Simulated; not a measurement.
COS on several surfaces: where does it stick?

Plane-wave DFT, PBE+D3(BJ), scalar-relativistic PAW potentials, cutoff 420 eV, no spin-orbit coupling; no spin polarisation. One COS on the relaxed slab of each surface, relaxed from 2 to 3 starts; the lowest end is kept. E_ads counts from the clean slab and the free molecule, negative is bound, no zero-point or thermal terms.

| surface | area per molecule (Å²) | slab thickness (Å) |
| --- | --- | --- |
| Ir (Fm-3m)(100), top plane Ir | 29 | 5.8 |
| PtSe₂ (P-3m1)(001), top plane Se | 49 | 2.6 |
| W (Im-3m)(100), top plane W | 40 | 6.3 |
| Ti (P6_3/mmc)(001), top plane Ti | 29 | 6.9 |

Order the surfaces by binding, and say what becomes of the molecule.

| surface | E_ads (eV) | ends as | lowest atom over the slab (Å) |
| --- | --- | --- | --- |
| W (Im-3m)(100), top plane W | -7.38 | CO + S | 0.69 |
| Ti (P6_3/mmc)(001), top plane Ti | -5.86 | CO + S | 1.01 |
| Ir (Fm-3m)(100), top plane Ir | -4.69 | CO + S | 1.34 |
| PtSe₂ (P-3m1)(001), top plane Se | -0.28 | one piece | 3.06 |

What does that mean for selective growth or etching at 600 K?

Where it stays in one piece the residence time is τ = 10⁻¹³ s × exp(−E_ads/k_BT): PtSe₂ (P-3m1)(001), top plane Se 10^-11 s. Where it came apart without a barrier in the relaxation, the energy is that of a reaction, and the way back is recombination. The spread of 7.10 eV between the strongest and the weakest surface is 137 k_BT, which favours W (Im-3m)(100), top plane W. Selectivity in a process also hangs on barriers, coverage, defects and the groups that really cover the surface; few starts were tried, so lower ends can exist.

Spin-orbit coupling, left out, matters for the members with heavy elements. Spin was left out for Ir (Fm-3m)(100), top plane Ir, W (Im-3m)(100), top plane W, Ti (P6_3/mmc)(001), top plane Ti, where a magnetic state may lie lower. Slabs are thin, meshes coarse (errors of a tenth or two of an eV), and their faces ideal or simply closed, not reconstructed as in a reactor.

Cost: about 630 core-minutes for the runs cited, on Arm Neoverse N1, Arm Neoverse V2, Intel Xeon Processor @ 2.50GHz (Skylake/Cascade Lake) and other processors (shared hosts).